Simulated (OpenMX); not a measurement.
# WC (Qusongite) (P-6m2) in OpenMX: further runs

The runs below take WC (Qusongite) through band structure, with PBE.

Everything below comes from runs of OpenMX 3.8.5. Logs are shortened: lines on timing, memory, paths and dates and some standing lists are left out, and cuts for length are marked.

## (1) Starting point

The structure is hexagonal, space group P-6m2 (No. 187). Conventional cell: a = 2.907 Å, b = 2.907 Å, c = 2.837 Å, α = 90.00°, β = 90.00°, γ = 120.00°. W (site symmetry -6m2) is surrounded by 6 C at 2.20 Å. C (site symmetry -6m2) is surrounded by 6 W at 2.20 Å.

## (2) Band structure, PBE, non-collinear spin, zero start

WC.dat reads:

```
System.CurrrentDirectory             ./
System.Name                          WC
DATA.PATH                            ./DFT_DATA13
level.of.stdout                      1
level.of.fileout                     1
Species.Number                       2
<Definition.of.Atomic.Species
  W   W7.0-s3p2d2f1          W_PBE13
  C   C6.0-s2p2d1            C_PBE13
Definition.of.Atomic.Species>

Atoms.Number                         2
Atoms.SpeciesAndCoordinates.Unit     FRAC
<Atoms.SpeciesAndCoordinates
    1  W     0.0000000000    0.0000000000    0.0000000000   6.000  6.000     0.00    0.00    0.00    0.00  0  off
    2  C     0.6666666667    0.3333333333    0.5000000000   2.000  2.000     0.00    0.00    0.00    0.00  0  off
Atoms.SpeciesAndCoordinates>

Atoms.UnitVectors.Unit               Ang
<Atoms.UnitVectors
     2.9065000000    0.0000000000    0.0000000000
    -1.4532500000    2.5171028361    0.0000000000
     0.0000000000    0.0000000000    2.8366000000
Atoms.UnitVectors>

scf.XcType                           GGA-PBE
scf.SpinPolarization                 nc
scf.ElectronicTemperature            580.226
scf.energycutoff                     400.0
scf.maxIter                          100
scf.EigenvalueSolver                 band
scf.Kgrid                            7 7 5
scf.Mixing.Type                      rmm-diisk
scf.Init.Mixing.Weight               0.05
scf.Min.Mixing.Weight                0.001
scf.Max.Mixing.Weight                0.3
scf.Mixing.History                   25
scf.Mixing.StartPulay                8
scf.criterion                        1.0e-7
MD.Type                              nomd
Band.dispersion                      on
Band.Nkpath                          9
<Band.kpath
   15   0.000000  0.000000  0.000000    0.500000  0.000000  0.000000  G M
    9   0.500000  0.000000  0.000000    0.333333  0.333333  0.000000  M K
   17   0.333333  0.333333  0.000000    0.000000  0.000000  0.000000  K G
   13   0.000000  0.000000  0.000000    0.000000  0.000000  0.500000  G A
   15   0.000000  0.000000  0.500000    0.500000  0.000000  0.500000  A L
    9   0.500000  0.000000  0.500000    0.333333  0.333333  0.500000  L H
   17   0.333333  0.333333  0.500000    0.000000  0.000000  0.500000  H A
   13   0.500000  0.000000  0.500000    0.500000  0.000000  0.000000  L M
   13   0.333333  0.333333  0.000000    0.333333  0.333333  0.500000  K H
Band.kpath>
```

Potentials or basis: OpenMX 2013 PBE set, W7.0-s3p2d2f1, C6.0-s2p2d1, grid cutoff 400 Ry.

Run with:

```sh
$ openmx WC.dat -nt 1 > WC.std
```

WC.out:

```text
Required cutoff energy (Ryd) for 3D-grids = 400.0000
      Used cutoff energy (Ryd) for 3D-grids = 392.5931, 392.5931, 420.7673
  Num. of grids of a-, b-, and c-axes = 30, 30, 35

  Num.Grid1.    30
  Num.Grid2.    30
  Num.Grid3.    35

  Cell_Volume =    140.044446733288 (Bohr^3)
  GridVol     =      0.004445855452 (Bohr^3)
  Cell vectors (bohr) of the grid cell (gtv)
    gtv_a =  0.183082952860,  0.000000000000,  0.000000000000
    gtv_b = -0.091541476430,  0.158554488177,  0.000000000000
    gtv_c =  0.000000000000,  0.000000000000,  0.153154192549
    |gtv_a| =  0.183082952860
    |gtv_b| =  0.183082952860
    |gtv_c| =  0.153154192549

***********************************************************

***********************************************************
                  SCF history at MD= 1
***********************************************************

   SCF=   1  NormRD=  1.000000000000  Uele= -13.176396754972
   SCF=   2  NormRD=  1.978053024738  Uele= -13.192477802886
   SCF=   3  NormRD=  1.943622419851  Uele= -13.195766539321
   SCF=   4  NormRD=  1.067938642877  Uele= -13.293597798741
   SCF=   5  NormRD=  0.690138217605  Uele= -13.386097402365
   SCF=   6  NormRD=  0.456161284498  Uele= -13.442965969159
   SCF=   7  NormRD=  0.305015181573  Uele= -13.476478213463
   SCF=   8  NormRD=  0.118933059800  Uele= -13.496152577832
   SCF=   9  NormRD=  0.009428993396  Uele= -13.527031124732
   SCF=  10  NormRD=  0.000389969426  Uele= -13.523759816243
   SCF=  11  NormRD=  0.000547123654  Uele= -13.523656973857
   SCF=  12  NormRD=  0.000042380610  Uele= -13.523727260741
   SCF=  13  NormRD=  0.000002634578  Uele= -13.523718159531
   SCF=  14  NormRD=  0.000000386198  Uele= -13.523718213340

***********************************************************
        Total energy (Hartree) at MD = 1
***********************************************************

  Uele.        -13.523718213340

  Ukin.         21.996324075521
  UH0.        -981.306136786598
  UH1.           0.025597057545
  Una.         -22.865031250543
  Unl.          -0.837330501671
  Uxc0.         -8.697660739028
  Uxc1.         -8.697660739028
  Ucore.       940.593757516762
  Uhub.          0.000000000000
  Ucs.           0.000000000000
  Uzs.           0.000000000000
  Uzo.           0.000000000000
  Uef.           0.000000000000
  UvdW           0.000000000000
  Utot.        -59.788141367041

  Note:
[... 19 lines left out ...]
  (see also PRB 72, 045121(2005) for the energy contributions)

  Chemical potential (Hartree)      -0.202046972499

***********************************************************
           Eigenvalues (Hartree) of SCF KS-eq.
***********************************************************

   Chemical Potential (Hatree) =  -0.20204697249911
   Number of States            =  15.99999999999991
   Eigenvalues

   kloop=0
   k1=  -0.42857 k2=  -0.42857 k3=  -0.40000

    1   -1.60575576885251
    2   -1.60575576885251
    3   -1.60525269192572
    4   -1.60525269192572
    5   -1.58844442426681
    6   -1.58844442426680
[... 57 lines left out ...]
   29    0.44313071921808
   30    0.44313071921808
   [... 48 higher levels ...]

   [... 120 further k-points ...]

   kloop=122
[... 82 lines left out ...]
              total=    16.00000 ideal(neutral)=    16.00000

  Decomposed Mulliken populations

    1    W          Up spin      Down spin     Sum           Diff           Angles(Deg)
            multiple
  s           0    0.277095655  0.277095655   0.554191309   0.000000000    90.0000    0.0000
   sum over m      0.277095655  0.277095655   0.554191309   0.000000000
  s           1    0.017611736  0.017611736   0.035223472   0.000000000    90.0000    0.0000
   sum over m      0.017611736  0.017611736   0.035223472   0.000000000
  s           2   -0.002148332 -0.002148332  -0.004296664   0.000000000    90.0000    0.0000
   sum over m     -0.002148332 -0.002148332  -0.004296664   0.000000000
   sum over m+mul  0.292559059  0.292559059   0.585118118   0.000000000
  px          0    0.994285110  0.994285110   1.988570219   0.000000000    90.0000    0.0000
  py          0    0.994288776  0.994288776   1.988577552   0.000000000    90.0000    0.0000
  pz          0    0.993582258  0.993582258   1.987164516   0.000000000    90.0000    0.0000
   sum over m      2.982156144  2.982156144   5.964312287   0.000000000
  px          1    0.147637818  0.147637818   0.295275637   0.000000000    90.0000    0.0000
  py          1    0.147567058  0.147567058   0.295134116   0.000000000    90.0000    0.0000
  pz          1    0.154454422  0.154454422   0.308908844   0.000000000    90.0000    0.0000
   sum over m      0.449659299  0.449659299   0.899318597   0.000000000
   sum over m+mul  3.431815442  3.431815442   6.863630885   0.000000000
  d3z^2-r^2   0    0.490586011  0.490586011   0.981172022   0.000000000    90.0000    0.0000
  dx^2-y^2    0    0.460553286  0.460553286   0.921106571   0.000000000    90.0000    0.0000
  dxy         0    0.461996086  0.461996086   0.923992172   0.000000000    90.0000    0.0000
  dxz         0    0.406718482  0.406718482   0.813436963   0.000000000    90.0000    0.0000
  dyz         0    0.406640320  0.406640320   0.813280640   0.000000000    90.0000    0.0000
   sum over m      2.226494184  2.226494184   4.452988368   0.000000000
  d3z^2-r^2   1   -0.019713193 -0.019713193  -0.039426386   0.000000000    90.0000    0.0000
  dx^2-y^2    1   -0.013922395 -0.013922395  -0.027844791   0.000000000    90.0000    0.0000
  dxy         1   -0.013804380 -0.013804380  -0.027608760   0.000000000    90.0000    0.0000
  dxz         1   -0.004373958 -0.004373958  -0.008747917   0.000000000    90.0000    0.0000
  dyz         1   -0.004364695 -0.004364695  -0.008729390   0.000000000    90.0000    0.0000
   sum over m     -0.056178622 -0.056178622  -0.112357244   0.000000000
   sum over m+mul  2.170315562  2.170315562   4.340631125   0.000000000
  f5z^2-3r^2  0    0.033863811  0.033863811   0.067727622   0.000000000    90.0000    0.0000
  f5xz^2-xr^2 0    0.045993957  0.045993957   0.091987915   0.000000000    90.0000    0.0000
  f5yz^2-yr^2 0    0.045996890  0.045996890   0.091993780   0.000000000    90.0000    0.0000
  fzx^2-zy^2  0    0.050912658  0.050912658   0.101825316   0.000000000    90.0000    0.0000
  fxyz        0    0.050936822  0.050936822   0.101873645   0.000000000    90.0000    0.0000
  fx^3-3*xy^2 0    0.030640096  0.030640096   0.061280193   0.000000000    90.0000    0.0000
  f3yx^2-y^3  0    0.041355454  0.041355454   0.082710909   0.000000000    90.0000    0.0000
   sum over m      0.299699690  0.299699690   0.599399379   0.000000000
   sum over m+mul  0.299699690  0.299699690   0.599399379   0.000000000

    2    C          Up spin      Down spin     Sum           Diff           Angles(Deg)
            multiple
  s           0    0.486365065  0.486365065   0.972730130   0.000000000    90.0000    0.0000
   sum over m      0.486365065  0.486365065   0.972730130   0.000000000
  s           1    0.009795637  0.009795637   0.019591273   0.000000000    90.0000    0.0000
   sum over m      0.009795637  0.009795637   0.019591273   0.000000000
   sum over m+mul  0.496160702  0.496160702   0.992321403   0.000000000
  px          0    0.423211392  0.423211392   0.846422784   0.000000000    90.0000    0.0000
  py          0    0.423361466  0.423361466   0.846722933   0.000000000    90.0000    0.0000
  pz          0    0.424488831  0.424488831   0.848977663   0.000000000    90.0000    0.0000
   sum over m      1.271061690  1.271061690   2.542123379   0.000000000
  px          1    0.001503910  0.001503910   0.003007819   0.000000000    90.0000    0.0000
  py          1    0.001514748  0.001514748   0.003029495   0.000000000    90.0000    0.0000
  pz          1    0.000864844  0.000864844   0.001729689   0.000000000    90.0000    0.0000
   sum over m      0.003883502  0.003883502   0.007767003   0.000000000
   sum over m+mul  1.274945191  1.274945191   2.549890383   0.000000000
  d3z^2-r^2   0    0.007466411  0.007466411   0.014932822   0.000000000    90.0000    0.0000
  dx^2-y^2    0    0.006722760  0.006722760   0.013445520   0.000000000    90.0000    0.0000
  dxy         0    0.006728525  0.006728525   0.013457050   0.000000000    90.0000    0.0000
  dxz         0    0.006804536  0.006804536   0.013609072   0.000000000    90.0000    0.0000
  dyz         0    0.006782122  0.006782122   0.013564245   0.000000000    90.0000    0.0000
   sum over m      0.034504354  0.034504354   0.069008708   0.000000000
   sum over m+mul  0.034504354  0.034504354   0.069008708   0.000000000

***********************************************************
                     Orbital moments
***********************************************************

   Total Orbital Moment (muB)   0.000000012   Angles  (Deg) 90.000577043  60.000753984

          Orbital moment (muB)   theta (Deg)  phi (Deg)
    1    W   0.00000            90.00047   60.00053
    2    C   0.00000            90.00049  239.99844

  Decomposed Orbital Moments

    1    W         Orbital Moment(muB)    Angles (Deg)
            multiple
  s           0    0.000000000           90.0000    0.0000
   sum over m      0.000000000           90.0000    0.0000
  s           1    0.000000000           90.0000    0.0000
   sum over m      0.000000000           90.0000    0.0000
  s           2    0.000000000           90.0000    0.0000
   sum over m      0.000000000           90.0000    0.0000
  px          0    0.000000000            1.9175   90.0000
  py          0    0.000000000          178.8945   -0.0002
  pz          0    0.000000000           90.0000   60.0277
   sum over m      0.000000000           90.0094   60.0329
  px          1    0.000000000          133.9361  -90.0000
  py          1    0.000000000           30.9327  180.0000
  pz          1    0.000000000           90.0000  239.9980
   sum over m      0.000000000           90.0002  239.9978
  d3z^2-r^2   0    0.000000001           90.0000  239.9980
  dx^2-y^2    0    0.000000070           93.8900  177.3890
  dxy         0    0.000000074           86.3037    2.4805
  dxz         0    0.000000058           88.8390    2.5529
  dyz         0    0.000000054           91.2316  176.6018
   sum over m      0.000000013           90.0004   60.0006
  d3z^2-r^2   1    0.000000000           90.0000   60.0125
  dx^2-y^2    1    0.000000014           69.9874   -0.4935
  dxy         1    0.000000014          109.8311  180.4886
  dxz         1    0.000000003          113.1713   -2.7867
  dyz         1    0.000000003           68.0118  182.9673
   sum over m      0.000000001           90.0013  240.0017
  f5z^2-3r^2  0    0.000000000           90.0000   60.0020
  f5xz^2-xr^2 0    0.000000003           89.9999  176.8009
  f5yz^2-yr^2 0    0.000000003           89.9999    1.0765
  fzx^2-zy^2  0    0.000000003           90.0000   -0.8606
  fxyz        0    0.000000003           90.0000  179.4835
  fx^3-3*xy^2 0    0.000000000           90.0030  239.9969
  f3yx^2-y^3  0    0.000000000           90.0102  240.0097
   sum over m      0.000000000           90.0002   59.9978

    2    C         Orbital Moment(muB)    Angles (Deg)
            multiple
  s           0    0.000000000           90.0000    0.0000
   sum over m      0.000000000           90.0000    0.0000
  s           1    0.000000000           90.0000    0.0000
   sum over m      0.000000000           90.0000    0.0000
  px          0    0.000000000           90.0010  270.0000
  py          0    0.000000000           89.9966  180.0000
  pz          0    0.000000000           90.0000  239.9987
   sum over m      0.000000001           89.9996  239.9987
  px          1    0.000000000           90.0222  270.0000
  py          1    0.000000000           90.4678  180.0000
  pz          1    0.000000000           90.0000  239.8008
   sum over m      0.000000000           90.1272  239.8008
  d3z^2-r^2   0    0.000000000           90.0000   60.0065
  dx^2-y^2    0    0.000000011           90.0000   -0.8125
  dxy         0    0.000000011           90.0000  180.7994
  dxz         0    0.000000011           90.0000  180.7225
  dyz         0    0.000000011           90.0000   -0.8119
   sum over m      0.000000001           90.0000  240.0003

***********************************************************
       xyz-coordinates (Ang) and forces (Hartree/Bohr)
***********************************************************

<coordinates.forces
  2
    1     W     0.00000   0.00000   0.00000   0.000083280182  0.000773411369  0.000000000000
    2     C     1.45325   0.83903   1.41830  -0.000083438272 -0.000773320723 -0.000000000000
coordinates.forces>

***********************************************************
       Fractional coordinates of the final structure
***********************************************************

     1      W     0.00000000000000   0.00000000000000   0.00000000000000
     2      C     0.66666666670000   0.33333333330000   0.50000000000000
```

Wall time 4.2 min (1 thread of Arm Neoverse V1, shared host); peak memory 0.86 GiB.

Results:

| Quantity | Value |
| --- | --- |
| Free energy | -1626.9223 eV |
| Largest force | 0.040 eV/Å |
| Band gap along the path | none (metal or under the smearing width) |
| Net moment | 0.00 μB per cell |

Forces on the atoms (eV/Å):
```
W    0.004  0.040  0.000
C   -0.004 -0.040  0.000
```

Levels at the corners of the path, in eV from the Fermi level:
```
point  band 12  band 13  band 14  band 15  band 16  band 17  band 18  band 19  band 20  band 21
    Γ    -3.41    -3.40    -3.40     0.02     0.02     3.10     3.10     3.10     3.10     5.58
    M    -3.74    -3.64    -3.64    -0.55    -0.55     2.20     2.20     4.44     4.44     4.83
    K    -4.53    -3.59    -3.59     0.48     0.48     0.86     0.86     1.92     1.92     3.06
    Γ    -3.41    -3.40    -3.40     0.02     0.02     3.10     3.10     3.10     3.10     5.58
    A    -2.15    -2.14    -2.14    -0.67    -0.67    -0.65    -0.65     3.52     3.52     4.33
    L    -4.41    -4.19    -4.19     0.35     0.35     4.33     4.33     5.20     5.20     6.54
    H    -5.44    -1.58    -1.58    -0.66    -0.66     4.28     4.28     6.29     6.29     7.55
  A|L    -2.15    -2.14    -2.14    -0.67    -0.67    -0.65    -0.65     3.52     3.52     4.33
  M|K    -3.74    -3.64    -3.64    -0.55    -0.55     2.20     2.20     4.44     4.44     4.83
    H    -5.44    -1.58    -1.58    -0.66    -0.66     4.28     4.28     6.29     6.29     7.55
```

Caveat: the k mesh is coarse (spacing up to 0.44 Å⁻¹), so the values aren't converged; spin-orbit coupling is left out, which moves the levels of the heavy elements; the basis of atomic orbitals isn't converged, which shifts pressures, moduli and gaps.

[end of part 1 of 2]
